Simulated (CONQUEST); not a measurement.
## KF (Carobbiite) under changes of volume

One of the cells (19.074 Å³/atom); the others are scaled copies at fixed shape and fractional positions:

```
K F
1.0
     3.77857    0.00000    0.00000
     0.00000    3.77857    0.00000
     0.00000    0.00000    5.34370
K F
2 2
Direct
  0.00000 0.00000 0.00000
  0.50000 0.50000 0.50000
  0.00000 0.00000 0.50000
  0.50000 0.50000 0.00000
```

```yaml
Program: CONQUEST 1.3
Functional: PBE
Potentials_or_basis: PseudoDojo NC PBE, DZP, grid of 40 × 40 × 60 points
k_mesh: 7 × 7 × 5
Occupations: fermi-dirac, width 0.05 eV
Spin: no spin polarisation
```

```tsv
volume (Å³/atom)	energy over the lowest point (meV/atom)	pressure (GPa)	gap on the mesh (eV)
17.929	?	?	?
18.311	9.31	2.7	6.35
18.692	3.98	1.8	6.24
19.074	0.86	0.8	6.13
19.455	0.00	-0.1	6.02
19.837	0.76	-0.5	5.92
20.218	2.45	-0.9	5.83
```

Problem. What does the run at 17.929 Å³/atom give?

Solution. Energy over the lowest point 16.41 meV/atom; pressure 3.5 GPa; gap on the mesh 6.47 eV.

Worked out: A Birch-Murnaghan fit of order 3 (a polynomial in V^(-2/3)) to the other rows has its minimum at 19.47 Å³/atom with B0 = V·E''(V) = 33 GPa (rough, since the energies scatter). It gives 17.99 meV/atom at 17.929 Å³/atom, against the run's 16.41, and -dE/dV = 4.4 GPa, against 3.5. A straight line through the other rows of the gap, of slope -5.29 eV per unit of ln V, extrapolates to 6.46 eV, against the run's 6.47.

Energies are extrapolated to zero smearing.

Caveats: an odd mesh through Γ misses points on the zone boundary, where band edges often lie; the basis of atomic orbitals isn't converged, which shifts pressures, moduli and gaps; the run breaks the cell's symmetry a little (some runs).

Time and hardware: 7 timed runs behind this (PBE equation of state) needed 2.3 to 3.1 min of wall time each (median 2.7 min), on one thread of Intel Xeon Platinum 8488C (Sapphire Rapids). Launch command: `Conquest`. The hosts were shared, so the times are rough.
